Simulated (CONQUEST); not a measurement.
TiC:

```xyz
4
Lattice="3.0628 0.0000 0.0000 0.0000 3.0628 0.0000 0.0000 0.0000 4.3314" Properties=species:S:1:pos:R:3 pbc="T T T"
Ti    0.0000    0.0000    0.0000
Ti    1.5314    1.5314    2.1657
C     0.0000    0.0000    2.1657
C     1.5314    1.5314    0.0000
```

The cell is a database's computed one.

| Quantity | Value |
| --- | --- |
| Program | CONQUEST 1.3 |
| Task | single point |
| Functional | PBE |
| Potentials or basis | PseudoDojo NC PBE, DZP, grid cutoff 150 Ha |
| k mesh | 9 × 9 × 6 |
| Occupations | fermi-dirac, width 0.05 eV |
| Spin | no spin polarisation |

On this cell: pressure 1.9 GPa; largest force zero by symmetry; band gap on the k mesh none (metal or under the smearing width).

The same run follows on a disturbed copy (atoms moved at random, drawn with an rms of 0.05 Å):

```xyz
4
Lattice="3.0628 0.0000 0.0000 0.0000 3.0628 0.0000 0.0000 0.0000 4.3314" Properties=species:S:1:pos:R:3 pbc="T T T"
Ti    1.5149    1.4710    2.1736
Ti    3.0463    3.0024    0.0078
C     0.0309    3.0275    2.1480
C     1.5623    1.4961    4.3137
```

Q: What changes?

A: The energy (extrapolated to zero smearing) moves by +8.6 meV/atom; pressure 2.6 GPa; largest force 0.598 eV/Å; band gap on the k mesh none (metal or under the smearing width).

Forces in eV/Å, atoms in the order of the input:
```
Ti   0.483  0.250 -0.250
Ti   0.483  0.250 -0.250
C   -0.472 -0.241  0.255
C   -0.472 -0.241  0.255
```

Caveats: the box holds several primitive cells, so bands are folded and the points are those of the box's own zone; the basis of atomic orbitals isn't converged, which shifts pressures, moduli and gaps; the run breaks the cell's symmetry a little (some runs).

Cost: two timed runs behind this (PBE single point) needed 2.1 min of wall time each, on one thread of AMD EPYC 9R45 (Zen 5). Launch command: `Conquest`. The hosts were shared with other jobs.
